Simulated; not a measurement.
## Telling polymorphs of Li8HfO6 apart by 7Li

Method: Kohn–Sham DFT, PBE, plane waves and PAW, scalar-relativistic, 420 eV cutoff. Q(7Li) = -40.10 mb, I = 3/2. The cells come from the Materials Project (computed, not necessarily observed phases), with the atoms as given. Calculated pressures reach 5 GPa in size and forces 0.3 eV/Å in them. Spin–orbit coupling is left out, which moves gradients at and beside heavy atoms (Hf) by some per cent and at some sites by far more.

(1) Rank the structures by their largest 7Li |C_Q|, smallest first.
A.
Li8HfO6
Space group P6_3cm (No. 185); a = 5.7235, c = 10.9114 Å, γ = 120.00°.

```
site  Wyckoff  site symmetry       x       y       z
 Li1       6c            ..m  0.6779  0.6779  0.2685
 Li2       6c            ..m  0.5907  0.5907  0.6273
 Li5       4b            3..  0.6667  0.3333  0.9073
  Hf       2a            3.m  0.0000  0.0000  0.4956
 O19       6c            ..m  0.6706  0.6706  0.4485
 O21       4b            3..  0.6667  0.3333  0.7129
 O22       2a            3.m  0.0000  0.0000  0.6766
```
B.
Li8HfO6
Space group R-3:H (No. 148); a = 5.4315, c = 15.2872 Å, γ = 120.00°.

```csv
site,Wyckoff,site symmetry,x,y,z
Li1,18f,1,0.9588,0.6482,0.5451
Li4,6c,3.,0.0000,0.0000,0.6555
Hf,3a,-3.,0.0000,0.0000,0.0000
O,18f,1,0.9713,0.6492,0.4144
```

Answers

(1) B (0.127 MHz), A (0.359 MHz).

Time and hardware: of two timed runs behind this (inputs of 15 to 30 atoms), the shorter took 14 s of wall time and the longer 31 s, on one thread of Arm Neoverse V2 or Intel Xeon 6975P-C (Granite Rapids). Launch command: `dft run input.yaml --threads 1 --pin off --max-ram 2560MiB --backend cpu --events-out ev --progress --plain --runs-dir out`. The hosts were shared, so the times are rough. The program was a development build.
